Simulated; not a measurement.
Sb:

```
CELL_PARAMETERS angstrom
-1.87134 1.87134 1.87134
1.87134 -1.87134 1.87134
1.87134 1.87134 -1.87134
ATOMIC_POSITIONS crystal
Sb 0.00000 0.00000 0.00000
```

This isn't the form of Sb at room conditions, which is rhombohedral.

| Quantity | Value |
| --- | --- |
| Program | unnamed code |
| Task | relaxation of cell and atoms |
| Functional | RPBE |
| Dispersion | D3(BJ) |
| Potentials or basis | built-in PAW |
| Cutoff | 420 eV (not typed: the program's choice for these potentials) |
| k mesh | 10 × 10 × 10 |
| Occupations | fermi-dirac, width 0.05 eV |
| Spin | no spin polarisation |

At the start: volume 26.21 Å³/atom.

How do energy, volume and symmetry change on relaxing?

It ends after 6 steps and the volume is 19.80 Å³/atom (-24.5 %); space group Im-3m (No. 229, to 0.05 Å).

The path:
| step | energy change (eV) | largest force (eV/Å) | volume (Å³) |
| --- | --- | --- | --- |
| 1 | 0.0000 | 0.0000 | 26.21 |
| 2 | -0.4148 | 0.0000 | 22.56 |
| 3 | -0.5458 | 0.0000 | 19.27 |
| 4 | -0.5518 | 0.0000 | 19.94 |
| 5 | -0.5523 | 0.0000 | 19.80 |
| 6 | -0.5506 | 0.0000 | 19.80 |

Final structure:
```xyz
1
Lattice="-1.7042 1.7042 1.7042 1.7042 -1.7042 1.7042 1.7042 1.7042 -1.7042" Properties=species:S:1:pos:R:3 pbc="T T T"
Sb    0.0000    0.0000    0.0000
```

Caveat: the volume moved by over 15 %; the plane-wave basis is chosen anew once the cell has moved, so the energies of steps on either side of that aren't comparable; pairwise dispersion overbinds metals, which lowers pressure and volume; the PAW data sets come from PBE, with cores solved anew for the run's functional, which leaves a small shift of forces and pressure.

The RPBE+D3(BJ) cell relaxation behind this took 2.8 s on 2 threads of Arm Neoverse V2, with a peak memory of 0.28 GiB. The command was `dft run input.yaml --threads 2 --pin off --max-ram 5632MiB --backend cpu --events-out ev --progress --plain --runs-dir out`. The host was shared, so the time is rough. The program was a development build.
